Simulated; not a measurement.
SiO2: single point with PBE

SiO2:

```
CELL_PARAMETERS angstrom
4.91656 0.00000 0.00000
-2.45828 4.25786 0.00000
0.00000 0.00000 5.43163
ATOMIC_POSITIONS crystal
Si 0.46880 0.00000 0.66667
Si 0.53120 0.53120 0.00000
Si 0.00000 0.46880 0.33333
O 0.73144 0.14454 0.45218
O 0.85546 0.58690 0.11885
O 0.41310 0.26856 0.78551
O 0.26856 0.41310 0.21449
O 0.58690 0.85546 0.88115
O 0.14454 0.73144 0.54782
```

The cell comes from a database or a generator and needn't be the stable form of this composition.

```yaml
Program: an electronic-structure code
Task: single point
Functional: PBE
Potentials_or_basis: built-in PAW earlier set
Cutoff: 900 eV
Density_cutoff: 3600 eV
k_mesh: 6 × 6 × 5
Occupations: fermi-dirac, width 0.05 eV
Spin: no spin polarisation
```

| Item | Value |
| --- | --- |
| Pressure | 5.5 GPa |
| Largest force | 0.283 eV/Å |
| Band gap on the k mesh | 5.95 eV, indirect (least direct gap 6.26 eV) |

Forces on the atoms (eV/Å):
```
Si   0.052  0.000  0.000
Si  -0.026 -0.045  0.000
Si  -0.026  0.045  0.000
O    0.134 -0.204 -0.144
O    0.109  0.218 -0.144
O   -0.243 -0.014 -0.144
O    0.109 -0.218  0.144
O    0.134  0.204  0.144
O   -0.243  0.014  0.144
```

Stress tensor (GPa, compression positive):
```
5.58 0.00 0.00
0.00 5.58 0.00
0.00 0.00 5.39
```

Levels at points of the mesh, in eV from the valence-band top:
| k point | band 20 | band 21 | band 22 | band 23 | band 24 | band 25 | band 26 | band 27 | band 28 | band 29 |
| --- | --- | --- | --- | --- | --- | --- | --- | --- | --- | --- |
| (0.00, 0.00, 0.00) | -1.00 | -1.00 | -0.68 | -0.30 | -0.30 | 5.95 | 9.29 | 9.29 | 9.73 | 9.73 |
| (0.00, -0.50, 0.00) | -1.09 | -1.02 | -0.76 | -0.27 | -0.03 | 8.22 | 8.96 | 9.65 | 9.70 | 10.53 |

It took 11 s on 4 threads of Arm Neoverse V1, with other jobs on the host, peak memory 0.75 GiB.

Caveat: odd divisions of the mesh miss points on the zone boundary, where band edges often lie, so the gap on the mesh can be too wide. A hybrid or GW would open this gap; PBE tends to underestimate it.
